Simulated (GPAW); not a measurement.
Here is a GPAW 26.7.0 calculation.

File run.py:

```python
from ase.eos import EquationOfState
from ase.io import Trajectory, read
from ase.units import GPa
from gpaw import GPAW, PW

atoms = read('POSCAR')
atoms.set_initial_magnetic_moments([2.0, 0.0, 0.0])

traj = Trajectory('eos.traj', 'w')
volumes, energies = [], []
for x in [0.94, 0.96, 0.98, 1.0, 1.02, 1.04, 1.06]:
    a = atoms.copy()
    a.set_cell(atoms.cell * x**(1 / 3), scale_atoms=True)
    calc = GPAW(mode=PW(800),
                xc='PBE',
                kpts={'size': (10, 10, 6), 'gamma': True},
                occupations={'name': 'fermi-dirac', 'width': 0.05},
                nbands=25,
                convergence={'density': 1e-05, 'energy': 1e-05},
                maxiter=150,
                txt=f'eos-{x:.2f}.txt')
    a.calc = calc
    energies.append(a.get_potential_energy(force_consistent=True))
    volumes.append(a.get_volume())
    p = -a.get_stress()[:3].mean() / GPa
    calc.write(f'eos-{x:.2f}.gpw')
    traj.write(a)
    print(f'{x:.2f} {volumes[-1]:10.4f} A^3 {energies[-1]:14.6f} eV {p:9.3f} GPa', flush=True)

v0, e0, B = EquationOfState(volumes, energies, eos='birchmurnaghan').fit()
print(f'V0 = {v0:.4f} A^3, E0 = {e0:.6f} eV, B0 = {B / GPa:.2f} GPa')
```

Contents of POSCAR:

```
VO2
1.0
    2.5120750000     -1.5335970000      0.0000000000
    2.5120750000      1.5335970000      0.0000000000
   -1.5529080000      0.0000000000      4.8032290000
V O
1 2
Direct
    0.0000000000      0.0000000000      0.0000000000
    0.2616710000      0.2616710000      0.7989200000
    0.7383290000      0.7383290000      0.2010800000
```

Potentials or basis: GPAW PAW data sets (gpaw-data 1.2.1), pw.

Command:

```console
$ OMP_NUM_THREADS=1 python run.py
```

**Question.** Predict the bulk modulus at fixed shape and positions.

**Answer.** 187 GPa.

**Question.** Estimate the pressure derivative of the bulk modulus.

**Answer.** 4.3.

**Question.** What does it give for the equilibrium volume?

**Answer.** 11.99 Å³/atom.

Energy against volume, from the lowest point:
| volume (Å³/atom) | energy (meV/atom) |
| --- | --- |
| 11.596 | 7.56 |
| 11.843 | 0.62 |
| 12.090 | 0.00 |
| 12.336 | 5.05 |
| 12.583 | 15.18 |
| 12.830 | 29.87 |
| 13.077 | 48.65 |

Caveat: the cell was scaled at fixed shape and fractional positions, which overstates the stiffness of a crystal with free parameters, most of all of layers and chains.

A run of the PBE equation of state behind this (3 atoms in its input) took 37 min (wall time) on one thread of Arm Neoverse V1. The host was shared, so the time is rough.
